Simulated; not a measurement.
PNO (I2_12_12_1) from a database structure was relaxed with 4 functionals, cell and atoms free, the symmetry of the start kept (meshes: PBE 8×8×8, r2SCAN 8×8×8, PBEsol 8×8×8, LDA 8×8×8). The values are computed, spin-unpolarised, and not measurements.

The PBE result:
Space group I2_12_12_1 (No. 24). a = 4.540 Å, b = 4.853 Å, c = 7.072 Å, α = 90.00°, β = 90.00°, γ = 90.00°
```tsv
atom	site	symmetry	x	y	z
P	4c	..2	0.5000	0.7500	0.8607
N	4a	2..	0.1384	0.5000	0.2500
O	4b	.2.	0.2500	0.8717	0.0000
```

The symmetry is I2_12_12_1 (No. 24, orthorhombic); a = 4.540 Å, b = 4.853 Å, c = 7.072 Å in the conventional setting, 12.98 Å³ an atom. P has 2 N at 1.57 Å and 2 O at 1.61 Å; N has 2 P at 1.57 Å; O has 2 P at 1.61 Å.

Problem. Order the functionals by the relaxed volume, smallest first.
A. LDA
B. PBE
C. PBEsol
D. r2SCAN

Solution. A (12.22 Å³/atom), D (12.42 Å³/atom), C (12.59 Å³/atom), B (12.98 Å³/atom).

Problem. What lattice does PBEsol give?

Solution. a = 4.475 Å, b = 4.800 Å, c = 7.036 Å; the volume differs by -3.0 % from PBE's. P has 2 N at 1.57 Å and 2 O at 1.61 Å; N has 2 P at 1.57 Å; O has 2 P at 1.61 Å.

Problem. How does the cell change with LDA?

Solution. a = 4.406 Å, b = 4.752 Å, c = 7.005 Å; the volume differs by -5.9 % from PBE's. Around P lie 2 N at 1.56 Å and 2 O at 1.59 Å; around N lie 2 P at 1.56 Å; around O lie 2 P at 1.59 Å.

Problem. Held at the r2SCAN cell, what mean stress do LDA and PBE find, and does its sign point to their own minimum?

Solution. Yes. LDA -1.84 GPa, and its relaxed volume is -1.6 % from r2SCAN's; PBE +6.15 GPa, and its relaxed volume is +4.5 % from r2SCAN's. Compression counts positive, so a positive stress asks for a larger cell.

Wall time of the runs with 6 atoms in the input: LDA single point, 5.5 s; PBE band structure, 6.8 s; PBEsol relaxation, 31 s; PBE relaxation, 32 s; LDA relaxation, 44 s; r2SCAN relaxation, 56 s. They ran on 4 threads of Arm Neoverse V2. Launch command: `dft run input.yaml --threads 4 --pin off --max-ram 5529MiB --backend cpu --events-out ev --progress --plain --runs-dir out`. Each time covers all that its run computed. The hosts were shared, so the times are rough. The program was a development build.
